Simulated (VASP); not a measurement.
# CaO2 under changes of volume

One of the cells (12.283 Å³/atom); the others are scaled copies at fixed shape and fractional positions:

```xyz
3
Lattice="-1.6510 1.6510 3.3798 1.6510 -1.6510 3.3798 1.6510 1.6510 -3.3798" Properties=species:S:1:pos:R:3 pbc="T T T"
Ca    0.0000    0.0000    3.3798
O     0.0000    0.0000    0.7574
O     0.0000    0.0000    6.0022
```

The cell comes from a database or a generator and needn't be the stable form of this composition.

| Property | Result |
| --- | --- |
| Program | VASP 6.6.1 |
| Functional | PBE |
| Potentials or basis | VASP PAW PBE potentials, release 64 (Ca_sv, O) |
| Cutoff | 520 eV |
| k mesh | 11 × 11 × 11 |
| Occupations | fermi-dirac, width 0.05 eV |
| Spin | no spin polarisation |

| volume (Å³/atom) | energy over the lowest point (meV/atom) | pressure (GPa) | gap on the mesh (eV) | largest force (eV/Å) |
| --- | --- | --- | --- | --- |
| 11.320 | 38.62 | 11.6 | 3.06 | 0.791 |
| 11.561 | 23.02 | 8.6 | 3.09 | 0.551 |
| 11.802 | 11.77 | 5.9 | 3.00 | 0.326 |
| 12.283 | 0.61 | 1.2 | 2.81 | 0.081 |
| 12.524 | 0.00 | -0.8 | 2.72 | 0.266 |
| 12.765 | ? | ? | ? | ? |

Problem. What does the run at 12.765 Å³/atom give?

Solution. Energy over the lowest point 2.25 meV/atom; pressure -2.6 GPa; gap on the mesh 2.63 eV; largest force 0.439 eV/Å.

Worked out: A Birch-Murnaghan fit of order 3 (a polynomial in V^(-2/3)) to the other rows has its minimum at 12.45 Å³/atom with B0 = V·E''(V) = 103 GPa and B' = 4.1 at fixed shape and positions, which overstates the stiffness. It gives 2.29 meV/atom at 12.765 Å³/atom, against the run's 2.25, and -dE/dV = -2.4 GPa, against -2.6. A parabola through the other rows of the gap, of slope -8.43 eV per unit of ln V there, extrapolates to 2.56 eV, against the run's 2.63.

Energies are extrapolated to zero smearing.

Caveats: an odd mesh through Γ misses points on the zone boundary, where band edges often lie.

Time and hardware: 6 timed runs behind this (PBE equation of state; inputs of 3 atoms) needed 62 to 91 s of wall time each (median 83 s), on one MPI rank of Intel Xeon Platinum 8488C (Sapphire Rapids). Launch command: `mpirun -np 1 vasp_std > vasp.out`. The hosts were shared with other jobs.
